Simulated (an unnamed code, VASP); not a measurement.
**One calculation of TiTe, two programs**

```
Ti Te
1.0
     3.84200    0.00000    0.00000
    -1.92100    3.32727    0.00000
     0.00000    0.00000    6.40300
Ti Te
2 2
Direct
  0.00000 0.00000 0.00000
  0.00000 0.00000 0.50000
  0.33333 0.66667 0.25000
  0.66667 0.33333 0.75000
```

Alike in both runs: task single point; functional PBE; k mesh 9 × 9 × 5; no spin polarisation.

|  | VASP | unnamed code |
| --- | --- | --- |
| version | VASP 6.6.1 | unnamed code |
| potentials or method | VASP PAW PBE potentials, release 64 (Ti_sv, Te), cutoff 520 eV | all-electron (LAPW or listed datasets) |
| occupations | methfessel-paxton of order 1, width 0.1 eV | methfessel-paxton of order 1 |

```tsv
	VASP	unnamed code	unnamed code less VASP
gap on the k mesh at the Fermi level (eV)	none	none	-
pressure (GPa)	7.9	7.9	-0.01
largest component of the traceless stress (GPa)	3.82	3.81	-0.014
```

A gap of «none» marks a metal or a gap that the smearing closes. The unnamed code ran all-electron here, so the differences hold the error of VASP's frozen core and of both bases.

Spin-orbit coupling is left out, which matters for the levels of Te.

How long it took:

|  | VASP | unnamed code |
| --- | --- | --- |
| wall time | not given | 57 s |
| run on | 1 core | 1 thread |
| processor | Intel Xeon Platinum 8488C (Sapphire Rapids) | Arm Neoverse V1 |
| launch command | `mpirun -np 1 vasp_std > vasp.out` | not recorded |

Each time is that of a single run on a host shared with other jobs, which can slow it. A time includes anything else that the run computed. The unnamed code was a development build. These times show the scale of the cost.
